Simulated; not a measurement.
**All-electron card of Sr**

```xyz
1
Lattice="-2.4022 2.4022 2.4022 2.4022 -2.4022 2.4022 2.4022 2.4022 -2.4022" Properties=species:S:1:pos:R:3 pbc="T T T"
Sr    0.0000    0.0000    0.0000
```

The cell is the one relaxed in the Materials Project (mp-95), not relaxed further here; entries there can be hypothetical.

The calculation used DFT, r2SCAN, all-electron LAPW, scalar-relativistic.

The runs use a Γ-centred 10×10×10 k mesh, Fermi–Dirac smearing of 0.05 eV, basis error target 0.5 meV/atom, no spin polarisation.

| Item | Value |
| --- | --- |
| Volume per atom | 374.2 bohr³ |
| Pressure at this cell | 0.06 GPa |

(1) Give the computed value. Density of states at the Fermi level (0.2 eV bin).

(2) Band gap: what does the calculation give?

Answers

(1) 0.68 states/eV per cell.

(2) None at this level of theory (metallic, semimetallic, or a small gap that the functional closes).

Cost: the run behind this took 7 s (wall time) on one thread of Arm Neoverse V1, with a peak memory of 0.26 GiB. The host was shared with other jobs. The program was a development build.
